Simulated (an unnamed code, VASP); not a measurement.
# FeBiO3: VASP beside the unnamed code

File INCAR:

```
SYSTEM = FeBiO3
ALGO = Fast
EDIFF = 1E-6
ENCUT = 520
GGA = PE
ISIF = 2
ISMEAR = -1
LASPH = .TRUE.
LCHARG = .FALSE.
LREAL = .FALSE.
LWAVE = .FALSE.
NBANDS = 28
NELM = 100
PREC = Accurate
SIGMA = 0.1
```

File KPOINTS:

```
k-points
0
G
  9 9 9
  0 0 0
```

POSCAR

```
FeBiO3
1.0
    4.0000410000      0.0000000000      0.0000000000
    0.0279250000      3.9999400000      0.0000000000
    0.0279250000      0.0277330000      3.9998490000
Fe O Bi
1 3 1
Direct
    0.5000000000      0.5000000000      0.5000000000
    0.0000000000      0.5000000000      0.5000000000
    0.5000000000      0.0000000000      0.5000000000
    0.5000000000      0.5000000000      0.0000000000
    0.0000000000      0.0000000000      0.0000000000
```

Input for the unnamed code:

```yaml
crystal:
  lattice:
    - [4.000041, 0.0, 0.0]
    - [0.027925, 3.99994, 0.0]
    - [0.027925, 0.027733, 3.999849]
  atoms:
    - { symbol: Fe, position: [0.5, 0.5, 0.5] }
    - { symbol: O, position: [0.0, 0.5, 0.5] }
    - { symbol: O, position: [0.5, 0.0, 0.5] }
    - { symbol: O, position: [0.5, 0.5, 0.0] }
    - { symbol: Bi, position: [0.0, 0.0, 0.0] }
  symmetry: { tolerance: 0.0003 }
kpoints:
  mp_grid: { grid: [9, 9, 9], shift: [0, 0, 0] }
  band_path:
    path:
      - [0.0, 0.0, 0.0]
      - [0.5, 0.5, 0.5]
      - [0.50688523, 0.49311477, 0.5]
      - [0.5, -0.49311477, 0.49311477]
      - [0.5, 0.0, 0.0]
      - [0.0, 0.0, 0.0]
      - [0.49655738, -0.49655738, 0.0]
      - [0.50344262, 0.0, 0.49655738]
      - [0.5, 0.0, 0.5]
      - [0.0, 0.0, 0.0]
    npoints: 6
magnetization:
  spin_polarized: false
scf:
  occupations: { method: fermi_dirac }
  lower_state_search: "off"
  max_iter: 200
hamiltonian:
  pseudopotentials: { kind: paw }
  xc: pbe
basis:
  ecutwfc: 420
  fft_grid_basis: typed
output:
  forces: true
  stress: true
  eigenvalues: true
  bader: true
  populations: true
  elf: true
  write_potential: true
  volumetric_format: npy
  dos:
    e_range: [-12, 8]
    de: 0.05
    projected: { site_lists: { Bi: [Bi], Fe: [Fe], O: [O] } }
checkpoint:
  read: saved_state
```

Measurements of this composition are mostly on another form, of space group No. 161.

Alike in both runs: task single point; functional PBE; k mesh 9 × 9 × 9; no spin polarisation.

|  | VASP | unnamed code |
| --- | --- | --- |
| version | VASP 6.6.1 | unnamed code |
| potentials or method | VASP PAW PBE potentials, release 64 (Fe, O, Bi_d) | PAW plane waves |
| plane-wave cutoff (eV) | 520 | 420 |
| occupations | fermi-dirac, width 0.1 eV | fermi-dirac |
| valence electrons in the cell | 41 | 49 |

|  | VASP | unnamed code | unnamed code less VASP |
| --- | --- | --- | --- |
| pressure (GPa) | -20.1 | -20.4 | -0.33 |
| largest component of the traceless stress (GPa) | 0.32 | 0.32 | -0.001 |

The two sets of potentials don't hold the same shells in valence. The unnamed code warned: «structure_snapped_to_symmetry».

Caveats: so large a pressure means that the cell lies far from this level's equilibrium, or that cutoff or potentials fall short (VASP); spin-orbit coupling is left out, which moves the levels of the heavy elements; an odd number of electrons without spin polarisation forces a metal; a magnetic or distorted state may lie lower; the run has no spin polarisation; semilocal functionals often make such compounds metallic where correlation or magnetic order opens a gap, which also shifts bond lengths. With open d or f shells a metallic result of PBE can be an artefact of self-interaction; +U or a hybrid may open a gap. Spin polarisation is off, so any magnetic state and its effect on volume and gap are missing.
